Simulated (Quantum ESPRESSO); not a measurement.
# CoPd (R-3m) in Quantum ESPRESSO: notebook

Runs on CoPd. Level: LDA. Tasks: single point, equation of state.

Everything below comes from runs of Quantum ESPRESSO 7.5. Logs are shortened: lines on timing, memory, paths and dates and some standing lists are left out, and cuts for length are marked.

## (1) The crystal as given

It takes space group R-3m (No. 166, trigonal). Conventional cell: a = 2.692 Å, b = 2.692 Å, c = 12.882 Å, α = 90.00°, β = 90.00°, γ = 120.00°. Pd (site symmetry -3m) has 6 Co at 2.65 Å and 6 Pd at 2.69 Å as nearest neighbours. Co (site symmetry -3m) is surrounded by 6 Pd at 2.65 Å and 6 Co at 2.69 Å.

The cell comes from a database or a generator and needn't be the stable form of this composition.

## (2) Single point, LDA, collinear spin, ferromagnetic start, 12.66 Å³/atom

pw.in reads:

```
&CONTROL
  calculation = 'scf'
  prefix = 'pwscf'
  outdir = './tmp'
  pseudo_dir = './pseudo'
  tstress = .true.
  disk_io = 'nowf'
/
&SYSTEM
  ibrav = 0
  nat = 2
  ntyp = 2
  ecutwfc = 56
  ecutrho = 448
  nbnd = 27
  occupations = 'smearing'
  smearing = 'fd'
  degauss = 0.00367493
  nspin = 2
  starting_magnetization(1) = 0
  starting_magnetization(2) = 0.1176
/
&ELECTRONS
  conv_thr = 4d-10
  electron_maxstep = 120
  mixing_beta = 0.3
/
ATOMIC_SPECIES
Pd   106.4200 pd_lda_v1.4.uspp.F.UPF
Co    58.9332 co_lda_v1.2.uspp.F.UPF
CELL_PARAMETERS angstrom
   1.3184573326    0.7612116959    4.2062637792
  -1.3184573326    0.7612116959    4.2062637792
   0.0000000000   -1.5224233917    4.2062637792
ATOMIC_POSITIONS crystal
Pd     0.5000000000    0.5000000000    0.5000000000
Co     0.0000000000    0.0000000000    0.0000000000
K_POINTS automatic
11 11 11 0 0 0
```

Potentials or basis: GBRV 1.5 LDA.

Launch:

```console
OMP_NUM_THREADS=1 mpirun -n 2 pw.x -nk 2 -in pw.in > pw.out
```

pw.out:

```text
This program is part of the open-source Quantum ESPRESSO suite
     for quantum simulation of materials; please cite
[... 13 lines left out ...]
     --------------------
     sticks:   dense  smooth     PW     G-vecs:    dense   smooth      PW
     Sum        1435     717    241                27287     9661    1961

     Using Slab Decomposition

     bravais-lattice index     =            0
     lattice parameter (alat)  =       8.4533  a.u.
     unit-cell volume          =     170.9291 (a.u.)^3
     number of atoms/cell      =            2
     number of atomic types    =            2
     number of electrons       =        33.00
     number of Kohn-Sham states=           27
     kinetic-energy cutoff     =      56.0000  Ry
     charge density cutoff     =     448.0000  Ry
     scf convergence threshold =      4.0E-10
     mixing beta               =       0.3000
     number of iterations used =            8  plain     mixing
     Exchange-correlation= SLA  PZ   NOGX NOGC
                           (   1   1   0   0   0   0   0)

     celldm(1)=   8.453315  celldm(2)=   0.000000  celldm(3)=   0.000000
     celldm(4)=   0.000000  celldm(5)=   0.000000  celldm(6)=   0.000000

     crystal axes: (cart. coord. in units of alat)
               a(1) = (   0.294739   0.170168   0.940304 )
               a(2) = (  -0.294739   0.170168   0.940304 )
               a(3) = (   0.000000  -0.340336   0.940304 )

     reciprocal axes: (cart. coord. in units 2 pi/alat)
               b(1) = (  1.696415  0.979426  0.354495 )
               b(2) = ( -1.696415  0.979426  0.354495 )
               b(3) = ( -0.000000 -1.958851  0.354495 )

     PseudoPot. # 1 for Pd read from file:
     pd_lda_v1.4.uspp.F.UPF
     Pseudo is Ultrasoft + core correction, Zval = 16.0
     Generated by new atomic code, or converted to UPF format
     Using radial grid of  887 points,  6 beta functions with:
                l(1) =   0
                l(2) =   0
                l(3) =   1
                l(4) =   1
                l(5) =   2
                l(6) =   2
     Q(r) pseudized with  8 coefficients,  rinner =    1.130   1.130   1.130
                                                       1.130   1.130

     PseudoPot. # 2 for Co read from file:
     co_lda_v1.2.uspp.F.UPF
     Pseudo is Ultrasoft + core correction, Zval = 17.0
     Generated by new atomic code, or converted to UPF format
     Using radial grid of  863 points,  6 beta functions with:
                l(1) =   0
                l(2) =   0
                l(3) =   1
                l(4) =   1
                l(5) =   2
                l(6) =   2
     Q(r) pseudized with  8 coefficients,  rinner =    1.200   1.200   1.200
                                                       1.200   1.200

     atomic species   valence    mass     pseudopotential
     Pd               16.00   106.42000     Pd( 1.00)
     Co               17.00    58.93320     Co( 1.00)

     Starting magnetic structure
     atomic species   magnetization
     Pd              0.000
     Co              0.118

     12 Sym. Ops., with inversion, found

   Cartesian axes

     site n.     atom                  positions (alat units)
         1        Pd     tau(   1) = (   0.0000000   0.0000000   1.4104561  )
         2        Co     tau(   2) = (   0.0000000   0.0000000   0.0000000  )

     number of k points=   146  Fermi-Dirac smearing, width (Ry)=  0.0037

     Number of k-points >= 100: set verbosity='high' to print them.

     Dense  grid:    27287 G-vectors     FFT dimensions: (  60,  60,  60)

     Smooth grid:     9661 G-vectors     FFT dimensions: (  45,  45,  45)

     Check: negative core charge=   -0.000015
     Generating pointlists ...
     new r_m :   0.2394 (alat units)  2.0239 (a.u.) for type    1
     new r_m :   0.2394 (alat units)  2.0239 (a.u.) for type    2

     Initial potential from superposition of free atoms

     starting charge      31.5000, renormalised to      33.0000

     negative rho (up, down):  3.781E-02 3.782E-02
     Starting wfcs are   25 randomized atomic wfcs +    2 random wfcs

     Self-consistent Calculation

     iteration #  1     ecut=    56.00 Ry     beta= 0.30
     Davidson diagonalization with overlap
     ethr =  1.00E-02,  avg # of iterations =  4.7

     negative rho (up, down):  3.757E-02 3.757E-02

     total energy              =    -496.00319588 Ry
     estimated scf accuracy    <       6.24190427 Ry

     total magnetization       =     1.52 Bohr mag/cell
     absolute magnetization    =     1.59 Bohr mag/cell

     iteration #  2     ecut=    56.00 Ry     beta= 0.30
     Davidson diagonalization with overlap
     ethr =  1.00E-02,  avg # of iterations =  2.0

     negative rho (up, down):  3.771E-02 3.759E-02

     total energy              =    -497.03969948 Ry
     estimated scf accuracy    <       0.22197549 Ry

     total magnetization       =     1.91 Bohr mag/cell
     absolute magnetization    =     1.98 Bohr mag/cell

     iteration #  3     ecut=    56.00 Ry     beta= 0.30
     Davidson diagonalization with overlap
     ethr =  6.73E-04,  avg # of iterations =  1.9

     negative rho (up, down):  3.785E-02 3.773E-02

     total energy              =    -497.05029945 Ry
     estimated scf accuracy    <       1.29793417 Ry

     total magnetization       =     2.28 Bohr mag/cell
     absolute magnetization    =     2.36 Bohr mag/cell

     iteration #  4     ecut=    56.00 Ry     beta= 0.30
     Davidson diagonalization with overlap
     ethr =  6.73E-04,  avg # of iterations =  1.1

     negative rho (up, down):  3.807E-02 3.787E-02

     total energy              =    -497.12054962 Ry
     estimated scf accuracy    <       0.02460722 Ry

     total magnetization       =     2.14 Bohr mag/cell
     absolute magnetization    =     2.23 Bohr mag/cell

     iteration #  5     ecut=    56.00 Ry     beta= 0.30
     Davidson diagonalization with overlap
     ethr =  7.46E-05,  avg # of iterations =  1.8

     negative rho (up, down):  3.823E-02 3.794E-02

     total energy              =    -497.12150906 Ry
     estimated scf accuracy    <       0.02832315 Ry

     total magnetization       =     2.06 Bohr mag/cell
     absolute magnetization    =     2.18 Bohr mag/cell

     iteration #  6     ecut=    56.00 Ry     beta= 0.30
     Davidson diagonalization with overlap
     ethr =  7.46E-05,  avg # of iterations =  1.0

     negative rho (up, down):  3.836E-02 3.800E-02

     total energy              =    -497.12468138 Ry
     estimated scf accuracy    <       0.00396046 Ry

     total magnetization       =     2.15 Bohr mag/cell
     absolute magnetization    =     2.28 Bohr mag/cell

     iteration #  7     ecut=    56.00 Ry     beta= 0.30
     Davidson diagonalization with overlap
     ethr =  1.20E-05,  avg # of iterations =  1.2

     negative rho (up, down):  3.839E-02 3.801E-02

     total energy              =    -497.12475073 Ry
     estimated scf accuracy    <       0.00115144 Ry

     total magnetization       =     2.16 Bohr mag/cell
     absolute magnetization    =     2.30 Bohr mag/cell

     iteration #  8     ecut=    56.00 Ry     beta= 0.30
     Davidson diagonalization with overlap
     ethr =  3.49E-06,  avg # of iterations =  1.3

     negative rho (up, down):  3.843E-02 3.801E-02

     total energy              =    -497.12471123 Ry
     estimated scf accuracy    <       0.00060443 Ry

     total magnetization       =     2.16 Bohr mag/cell
     absolute magnetization    =     2.31 Bohr mag/cell

     iteration #  9     ecut=    56.00 Ry     beta= 0.30
     Davidson diagonalization with overlap
     ethr =  1.83E-06,  avg # of iterations =  1.1

     negative rho (up, down):  3.843E-02 3.801E-02

     total energy              =    -497.12474372 Ry
     estimated scf accuracy    <       0.00001318 Ry

     total magnetization       =     2.16 Bohr mag/cell
     absolute magnetization    =     2.32 Bohr mag/cell

     iteration # 10     ecut=    56.00 Ry     beta= 0.30
     Davidson diagonalization with overlap
     ethr =  3.99E-08,  avg # of iterations =  1.0

     negative rho (up, down):  3.843E-02 3.800E-02

     total energy              =    -497.12474405 Ry
     estimated scf accuracy    <       0.00000185 Ry

     total magnetization       =     2.16 Bohr mag/cell
     absolute magnetization    =     2.32 Bohr mag/cell

     iteration # 11     ecut=    56.00 Ry     beta= 0.30
     Davidson diagonalization with overlap
     ethr =  5.62E-09,  avg # of iterations =  1.0

     negative rho (up, down):  3.843E-02 3.800E-02

     total energy              =    -497.12474429 Ry
     estimated scf accuracy    <       0.00000056 Ry

     total magnetization       =     2.16 Bohr mag/cell
     absolute magnetization    =     2.32 Bohr mag/cell

     iteration # 12     ecut=    56.00 Ry     beta= 0.30
     Davidson diagonalization with overlap
     ethr =  1.69E-09,  avg # of iterations =  1.0

     negative rho (up, down):  3.843E-02 3.800E-02

     total energy              =    -497.12474430 Ry
     estimated scf accuracy    <       0.00000004 Ry

     total magnetization       =     2.16 Bohr mag/cell
     absolute magnetization    =     2.32 Bohr mag/cell

     iteration # 13     ecut=    56.00 Ry     beta= 0.30
     Davidson diagonalization with overlap
     ethr =  1.20E-10,  avg # of iterations =  1.0

     negative rho (up, down):  3.843E-02 3.800E-02

     Magnetic moment per site  (integrated on atomic sphere of radius R)
     atom   1 (R=0.239)  charge= 14.1342  magn=  0.3138
     atom   2 (R=0.239)  charge= 15.7386  magn=  1.9207

     End of self-consistent calculation

     Number of k-points >= 100: set verbosity='high' to print the bands.

     the Fermi energy is    18.8941 ev

!    total energy              =    -497.12474431 Ry
     estimated scf accuracy    <          2.6E-10 Ry
     smearing contrib. (-TS)   =      -0.00118313 Ry
     internal energy E=F+TS    =    -497.12356118 Ry

     The total energy is F=E-TS. E is the sum of the following terms:
     one-electron contribution =    -202.65043246 Ry
     hartree contribution      =     126.07577392 Ry
     xc contribution           =     -63.41110700 Ry
     ewald contribution        =    -357.13779564 Ry

     total magnetization       =     2.16 Bohr mag/cell
     absolute magnetization    =     2.32 Bohr mag/cell

     convergence has been achieved in  13 iterations

     Computing stress (Cartesian axis) and pressure

     negative rho (up, down):  3.843E-02 3.800E-02
          total   stress  (Ry/bohr**3)                   (kbar)     P=      -43.64
  -0.00030989   0.00000000  -0.00000000          -45.59        0.00       -0.00
  -0.00000000  -0.00030989   0.00000000           -0.00      -45.59        0.00
   0.00000000   0.00000000  -0.00027010            0.00        0.00      -39.73

=------------------------------------------------------------------------------=
   JOB DONE.
=------------------------------------------------------------------------------=
```

It took 1.9 min on 2 MPI ranks of AMD EPYC 9R45 (Zen 5), shared host; peak memory 0.4 GiB.

Results:

- Free energy: -6763.7267 eV
- Pressure: -4.4 GPa
- Band gap on the k mesh: none (metal or under the smearing width)
- Net moment: 2.16 μB per cell
- Absolute moment: 2.32 μB per cell
- Site moments: Pd +0.31; Co +1.92 μB
- Valence electrons inside the program's atomic spheres: Pd 14.13; Co 15.74

## (3) Single point, LDA, collinear spin, ferromagnetic start, 12.93 Å³/atom

pw.in: that of step 2 with these lines changed.

```diff
@@ -31,5 +31,5 @@
 CELL_PARAMETERS angstrom
-   1.3184573326    0.7612116959    4.2062637792
-  -1.3184573326    0.7612116959    4.2062637792
-   0.0000000000   -1.5224233917    4.2062637792
+   1.3277425493    0.7665725182    4.2358863311
+  -1.3277425493    0.7665725182    4.2358863311
+   0.0000000000   -1.5331450365    4.2358863311
 ATOMIC_POSITIONS crystal
```

Potentials or basis: GBRV 1.5 LDA.

Launch:

```console
OMP_NUM_THREADS=1 mpirun -n 2 pw.x -nk 2 -in pw.in > pw.out
```

Run time: 2 min. Hardware: 2 MPI ranks of AMD EPYC 9R45 (Zen 5), shared host; peak memory 0.4 GiB.

Results (log left out):

* Free energy: -6763.7050 eV
* Pressure: -8.7 GPa
* Band gap on the k mesh: none (metal or under the smearing width)
* Net moment: 2.17 μB per cell
* Absolute moment: 2.33 μB per cell
* Site moments: Pd +0.31; Co +1.94 μB
* Valence electrons inside the program's atomic spheres: Pd 14.17; Co 15.75

## (4) Single point, LDA, collinear spin, ferromagnetic start, 13.20 Å³/atom

pw.in: that of step 3 with these lines changed.

```diff
@@ -31,5 +31,5 @@
 CELL_PARAMETERS angstrom
-   1.3277425493    0.7665725182    4.2358863311
-  -1.3277425493    0.7665725182    4.2358863311
-   0.0000000000   -1.5331450365    4.2358863311
+   1.3368996838    0.7718593923    4.2651002635
+  -1.3368996838    0.7718593923    4.2651002635
+   0.0000000000   -1.5437187847    4.2651002635
 ATOMIC_POSITIONS crystal
```

Launch:

```console
OMP_NUM_THREADS=1 mpirun -n 2 pw.x -nk 2 -in pw.in > pw.out
```

Wall time 1.9 min (2 MPI ranks of AMD EPYC 9R45 (Zen 5), shared host); peak memory 0.4 GiB.

It converged, with:

```
Free energy                                           : -6763.6698 eV
Pressure                                              : -12.5 GPa
Band gap on the k mesh                                : none (metal or under the smearing width)
Net moment                                            : 2.18 μB per cell
Absolute moment                                       : 2.34 μB per cell
Site moments                                          : Pd +0.30; Co +1.95 μB
Valence electrons inside the program's atomic spheres : Pd 14.20; Co 15.76
```

## (5) Single point, LDA, collinear spin, ferromagnetic start, 13.47 Å³/atom

pw.in: that of step 4 with these lines changed.

```diff
@@ -31,5 +31,5 @@
 CELL_PARAMETERS angstrom
-   1.3368996838    0.7718593923    4.2651002635
-  -1.3368996838    0.7718593923    4.2651002635
-   0.0000000000   -1.5437187847    4.2651002635
+   1.3459330638    0.7770748167    4.2939193827
+  -1.3459330638    0.7770748167    4.2939193827
+   0.0000000000   -1.5541496334    4.2939193827
 ATOMIC_POSITIONS crystal
```

Launch:

```console
OMP_NUM_THREADS=1 mpirun -n 2 pw.x -nk 2 -in pw.in > pw.out
```

Run time: 1.9 min. Hardware: 2 MPI ranks of AMD EPYC 9R45 (Zen 5), shared host; peak memory 0.42 GiB.

Results (log left out):

```
Free energy                                           : -6763.6227 eV
Pressure                                              : -15.7 GPa
Band gap on the k mesh                                : none (metal or under the smearing width)
Net moment                                            : 2.19 μB per cell
Absolute moment                                       : 2.35 μB per cell
Site moments                                          : Pd +0.29; Co +1.97 μB
Valence electrons inside the program's atomic spheres : Pd 14.23; Co 15.77
```

## (6) Single point, LDA, collinear spin, ferromagnetic start, 13.74 Å³/atom

pw.in: that of step 5 with these lines changed.

```diff
@@ -31,5 +31,5 @@
 CELL_PARAMETERS angstrom
-   1.3459330638    0.7770748167    4.2939193827
-  -1.3459330638    0.7770748167    4.2939193827
-   0.0000000000   -1.5541496334    4.2939193827
+   1.3548467876    0.7822211575    4.3223567636
+  -1.3548467876    0.7822211575    4.3223567636
+   0.0000000000   -1.5644423150    4.3223567636
 ATOMIC_POSITIONS crystal
```

Potentials or basis: GBRV 1.5 LDA.

Launch:

```console
OMP_NUM_THREADS=1 mpirun -n 2 pw.x -nk 2 -in pw.in > pw.out
```

Wall time 1.9 min (2 MPI ranks of AMD EPYC 9R45 (Zen 5), shared host); peak memory 0.42 GiB.

Results (log left out):

| Quantity | Value |
| --- | --- |
| Free energy | -6763.5651 eV |
| Pressure | -18.6 GPa |
| Band gap on the k mesh | none (metal or under the smearing width) |
| Net moment | 2.19 μB per cell |
| Absolute moment | 2.36 μB per cell |
| Site moments | Pd +0.29; Co +1.98 μB |
| Valence electrons inside the program's atomic spheres | Pd 14.26; Co 15.78 |

## (7) Single point, LDA, collinear spin, ferromagnetic start, 14.01 Å³/atom

pw.in: that of step 6 with these lines changed.

```diff
@@ -31,5 +31,5 @@
 CELL_PARAMETERS angstrom
-   1.3548467876    0.7822211575    4.3223567636
-  -1.3548467876    0.7822211575    4.3223567636
-   0.0000000000   -1.5644423150    4.3223567636
+   1.3636447405    0.7873006580    4.3504248018
+  -1.3636447405    0.7873006580    4.3504248018
+   0.0000000000   -1.5746013160    4.3504248018
 ATOMIC_POSITIONS crystal
```

Launch:

```console
OMP_NUM_THREADS=1 mpirun -n 2 pw.x -nk 2 -in pw.in > pw.out
```

It took 1.9 min on 2 MPI ranks of AMD EPYC 9R45 (Zen 5), shared host; peak memory 0.42 GiB.

It converged, with:

```yaml
Free_energy: -6763.4985 eV
Pressure: -21.1 GPa
Band_gap_on_the_k_mesh: none (metal or under the smearing width)
Net_moment: 2.19 μB per cell
Absolute_moment: 2.37 μB per cell
Site_moments: Pd +0.28; Co +1.99 μB
Valence_electrons_inside_the_program's_atomic_spheres: Pd 14.29; Co 15.79
```

## (8) Single point, LDA, collinear spin, ferromagnetic start, 14.28 Å³/atom

pw.in: that of step 7 with these lines changed.

```diff
@@ -31,5 +31,5 @@
 CELL_PARAMETERS angstrom
-   1.3636447405    0.7873006580    4.3504248018
-  -1.3636447405    0.7873006580    4.3504248018
-   0.0000000000   -1.5746013160    4.3504248018
+   1.3723306100    0.7923154471    4.3781352610
+  -1.3723306100    0.7923154471    4.3781352610
+   0.0000000000   -1.5846308942    4.3781352610
 ATOMIC_POSITIONS crystal
```

Launch:

```console
OMP_NUM_THREADS=1 mpirun -n 2 pw.x -nk 2 -in pw.in > pw.out
```

Wall time 2 min (2 MPI ranks of AMD EPYC 9R45 (Zen 5), shared host); peak memory 0.42 GiB.

Results (log left out):

```
Free energy                                           : -6763.4240 eV
Pressure                                              : -23.3 GPa
Band gap on the k mesh                                : none (metal or under the smearing width)
Net moment                                            : 2.20 μB per cell
Absolute moment                                       : 2.38 μB per cell
Site moments                                          : Pd +0.27; Co +2.00 μB
Valence electrons inside the program's atomic spheres : Pd 14.32; Co 15.80
```

## (9) Equation of state, LDA, collinear spin, ferromagnetic start

Potentials or basis: GBRV 1.5 LDA.

This step only gathers the single runs of the series.

What came out:

- Equilibrium volume: 12.43 Å³/atom (rough: see the caveat)
- Bulk modulus at fixed shape and positions: 238 GPa (rough)

Energy against volume, from the lowest point:
| volume (Å³/atom) | energy (meV/atom) |
| --- | --- |
| 12.665 | 0.00 |
| 12.934 | 10.84 |
| 13.203 | 28.47 |
| 13.473 | 52.03 |
| 13.742 | 80.79 |
| 14.012 | 114.09 |
| 14.281 | 151.33 |

Caveat: the minimum lies near or beyond the end of the volumes run; the cell was scaled at fixed shape and fractional positions, which overstates the stiffness of a crystal with free parameters, most of all of layers and chains.
